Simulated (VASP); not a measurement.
The system is YSi.

```xyz
4
Lattice="2.1433 -5.2838 0.0000 2.1433 5.2838 0.0000 0.0000 0.0000 3.8337" Properties=species:S:1:pos:R:3 pbc="T T T"
Y     2.1433    3.7977    0.9584
Y     2.1433   -3.7977    2.8752
Si    2.1433    0.7981    0.9584
Si    2.1433   -0.7981    2.8752
```

The cell is a database's computed one.

| Property | Result |
| --- | --- |
| Program | VASP 6.6.1 |
| Task | relaxation of cell and atoms |
| Functional | PBEsol |
| Potentials or basis | VASP PAW PBE potentials, release 64 (Y_sv, Si) |
| Cutoff | 600 eV |
| k mesh | 10 × 10 × 10 |
| Occupations | methfessel-paxton, width 0.1 eV |
| Spin | no spin polarisation |

At the start: pressure -2.7 GPa; volume 21.71 Å³/atom.

Question: Where does the relaxation end?

Answer: Over 7 steps the energy falls by 5.9 meV/atom and the volume is 21.07 Å³/atom (-2.9 %); space group Cmcm (No. 63, to 0.05 Å).

Step by step:
| step | energy change (eV) | largest force (eV/Å) | pressure (GPa) | volume (Å³) |
| --- | --- | --- | --- | --- |
| 1 | 0.0000 | 0.0706 | -2.74 | 86.83 |
| 2 | -0.0083 | 0.0705 | 2.45 | 82.24 |
| 3 | -0.0231 | 0.0707 | 0.02 | 84.24 |
| 4 | -0.0231 | 0.0707 | 0.08 | 84.19 |
| 5 | -0.0235 | 0.0280 | 0.06 | 84.19 |
| 6 | -0.0235 | 0.0089 | 0.06 | 84.18 |
| 7 | -0.0236 | 0.0064 | -0.04 | 84.28 |

Final structure:
```
Y Si
1.0
     2.11802   -5.22933    0.00000
     2.11802    5.22933    0.00000
     0.00000    0.00000    3.80457
Y Si
2 2
Direct
  0.14061 0.85939 0.25000
  0.85939 0.14061 0.75000
  0.42380 0.57620 0.25000
  0.57620 0.42380 0.75000
```

Caveat: the PAW data sets were made with another functional, which shifts forces and pressure a little.

Run time: the PBEsol cell relaxation behind this (4 atoms in its input) took 7.2 min on 4 MPI ranks of Intel Xeon Platinum 8559C (Emerald Rapids). Command: `mpirun -np 4 vasp_std > vasp.out`. The host was shared, so the time is rough.
